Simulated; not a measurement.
PtGe₂: enthalpy against pressure

PtGe₂, Pnnm, a = 5.825 Å, b = 6.273 Å, c = 2.998 Å. The structure is a COD entry; whether it is the stable form wasn't checked. The program: PBE, PAW, 420 eV, Γ-centred 6×6×12 mesh on 6 atoms, Gaussian smearing 0.10 eV; no spin polarisation. Cell and atoms are relaxed at each pressure, and no other structure is tried, so the rows at high pressure may lie past a change of phase. y is the enthalpy over the state at zero pressure; there V0 = 18.258 Å³/atom. The pressures are the targets, met within 0.01 GPa.

```
P (GPa) y (eV/atom)
   -1.0      -0.1145
    0.0       0.0000
    1.0       0.1134
    4.0       0.4477
   12.0       1.3033
   25.0       2.6134
   50.0            ?
   90.0       8.3495
```

**Question.** Fit y = c1 P + c2 P² + c3 P³ to the other rows, say what c1 and c2 mean, and predict the missing value.

**Answer.** Least squares on the rows shown. y = 0.11310 P − 0.00038809 P² + 1.8024×10⁻⁶ P³. Since dH/dP = V, c1 is V0: 0.11310 eV/GPa × 160.2 = 18.119 Å³ against 18.258; c2 = −V0/(2B0) gives B0 = 146 GPa, where a Birch–Murnaghan fit to the volumes of the same runs (not shown) gives 100 GPa: a cubic over this range folds the higher terms into c2. Above P = −c2/(3 c3) = 72 GPa the cubic's slope, the volume, would rise with pressure, so the form fails there. At P = 50.0 the fit asked for gives 4.9101 eV/atom. The run gave 4.9462 eV/atom, so the fit is 0.0361 eV/atom too low, 0.43 % of the span of the series, against an rms of 0.0009 eV/atom on the fitted rows. With a term in P⁴ added, a fit to the same known rows predicts 4.9871 eV/atom, which misses by about as much or more on the other side: the known rows don't fix the higher terms. Also, this row ran on the mesh 8×6×14, its neighbour on 6×6×12, which can shift it a little.

The mesh isn't the same in all rows (6×6×12, 8×6×14). Spin–orbit coupling is left out, which can shift energies with elements as heavy as these.

Time and hardware: 8 of the runs behind this (inputs of 6 atoms) needed 78 s to 1.8 min of wall time each (median 91 s), on one thread of AMD EPYC 9R45 (Zen 5) or Intel Xeon 6975P-C (Granite Rapids). For example: PBE cell relaxation, 78 s. Launch command: `dft run input.yaml --threads 1 --pin off --max-ram 2560MiB --backend cpu --events-out ev --progress --plain --runs-dir out`. The hosts were shared with other jobs. The program was a development build.
